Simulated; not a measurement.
A relaxation computed with an electronic-structure code, from input to last step.

```yaml
crystal:
  lattice:
    - [2.6188356398, 0.0, 0.0]
    - [-1.3094178199, 2.2679781924, 0.0]
    - [0.0, 0.0, 7.1552752135]
  atoms:
    - { symbol: Pd, position: [0.0, 0.0, 0.3362279405] }
    - { symbol: Pt, position: [0.6666666667, 0.3333333333, 0.660184913] }
    - { symbol: Au, position: [0.3333333333, 0.6666666667, 0.0035871466] }
basis:
  ecutwfc: 420
kpoints:
  mp_grid: { grid: [18, 18, 6] }
hamiltonian:
  xc: pbesol
scf:
  occupations: { method: gaussian, width: 0.1 }
output:
  forces: true
  stress: true
  eigenvalues: true
relax:
  adjacent_minimum: "off"
  f_tol: 0.008
  max_steps: 40
  cell: { stress_tol: 0.015, fix: [a, b, gamma] }
```

```bash
dft run input.yaml --threads 1 --pin off --max-ram 1331MiB --backend cpu --events-out ev --progress --plain --runs-dir out
```

All numbers below come from DFT PBEsol, scalar-relativistic, plane waves, PAW.

Of 6 frames 6 are shown, positions in Å and forces in eV/Å; the SCF threshold varies from step to step. Steps run on the plane waves of an earlier cell, with a Pulay correction in the pressure. The basis is chosen afresh for the last frame, the zero of the energies, and at times for earlier ones too; energy and pressure step there, also at an unchanged geometry.

```xyz
3
Lattice="2.6188 0.0000 0.0000 -1.3094 2.2680 0.0000 0.0000 0.0000 7.1553" Properties=species:S:1:pos:R:3:forces:R:3 pbc="T T T" step=1 free_energy_over_end_meV_per_atom=12.31 pressure_GPa=29.27
Pd    0.0000    0.0000    2.4058    0.0000    0.0000   -0.0573
Pt    1.3094    0.7560    4.7238    0.0000    0.0000    0.0443
Au    0.0000    1.5120    0.0257    0.0000    0.0000    0.0128
3
Lattice="2.6188 0.0000 0.0000 -1.3094 2.2680 0.0000 0.0000 0.0000 7.5127" Properties=species:S:1:pos:R:3:forces:R:3 pbc="T T T" step=2 free_energy_over_end_meV_per_atom=5.66 pressure_GPa=18.01
Pd    0.0000    0.0000    2.5278    0.0000    0.0000    0.0218
Pt    1.3094    0.7560    4.9411    0.0000    0.0000    0.1008
Au    0.0000    1.5120    0.0438    0.0000    0.0000   -0.1227
3
Lattice="2.6188 0.0000 0.0000 -1.3094 2.2680 0.0000 0.0000 0.0000 7.3905" Properties=species:S:1:pos:R:3:forces:R:3 pbc="T T T" step=3 free_energy_over_end_meV_per_atom=0.32 pressure_GPa=21.29
Pd    0.0000    0.0000    2.4864    0.0000    0.0000   -0.0056
Pt    1.3094    0.7560    4.8739    0.0000    0.0000    0.0208
Au    0.0000    1.5120    0.0301    0.0000    0.0000   -0.0151
3
Lattice="2.6188 0.0000 0.0000 -1.3094 2.2680 0.0000 0.0000 0.0000 7.3628" Properties=species:S:1:pos:R:3:forces:R:3 pbc="T T T" step=4 free_energy_over_end_meV_per_atom=0.15 pressure_GPa=22.10
Pd    0.0000    0.0000    2.4760    0.0000    0.0000    0.0028
Pt    1.3094    0.7560    4.8587    0.0000    0.0000   -0.0072
Au    0.0000    1.5120    0.0281    0.0000    0.0000    0.0044
3
Lattice="2.6188 0.0000 0.0000 -1.3094 2.2680 0.0000 0.0000 0.0000 7.3663" Properties=species:S:1:pos:R:3:forces:R:3 pbc="T T T" step=5 free_energy_over_end_meV_per_atom=0.15 pressure_GPa=22.00
Pd    0.0000    0.0000    2.4775    0.0000    0.0000   -0.0003
Pt    1.3094    0.7560    4.8603    0.0000    0.0000    0.0011
Au    0.0000    1.5120    0.0285    0.0000    0.0000   -0.0008
3
Lattice="2.6188 0.0000 0.0000 -1.3094 2.2680 0.0000 0.0000 0.0000 7.3663" Properties=species:S:1:pos:R:3:forces:R:3 pbc="T T T" step=6 free_energy_over_end_meV_per_atom=0.00 pressure_GPa=22.00
Pd    0.0000    0.0000    2.4775    0.0000    0.0000   -0.0004
Pt    1.3094    0.7560    4.8603    0.0000    0.0000    0.0012
Au    0.0000    1.5120    0.0285    0.0000    0.0000   -0.0008
```

Spin–orbit coupling is left out, which can shift energies with elements as heavy as these.

The PBEsol cell relaxation behind this (3 atoms in its input) took 97 s on one thread (processor not recorded). The program was a development build.
